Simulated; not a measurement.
Property card for Zr$_{2}$Au

Computed with an electronic-structure code, DFT PBE, scalar-relativistic, plane waves, PAW.

Settings: cutoff 420 eV, Γ-centred mesh 18×18×18 on the computed 3-atom cell, Gaussian smearing of 0.10 eV; no spin polarisation.

The structure is relaxed at this level of theory with its symmetry kept. Whether it is the stable form of this composition wasn't checked.

```xyz
3
Lattice="-1.6543 1.6543 5.8424 1.6543 -1.6543 5.8424 1.6543 1.6543 -5.8424" Properties=species:S:1:pos:R:3 pbc="T T T"
Zr    0.0000    0.0000    3.9681
Zr    0.0000    0.0000    7.7168
Au    0.0000    0.0000    0.0000
```

Problem. Formation energy from the elements' standard states (uncorrected)?

Solution. -0.432 eV/atom.

Problem. Density of states at the Fermi level?

Solution. 1.28 states/eV per cell.

Problem. Löwdin character within 0.5 eV of the Fermi level?

Solution. Zr 4d 75 %, unprojected 12 %.

Spin-orbit coupling is left out, which matters for the bands of heavy elements.

Cost: 1 run of about 2.5 core-minutes, on Arm Neoverse V2 (shared hosts).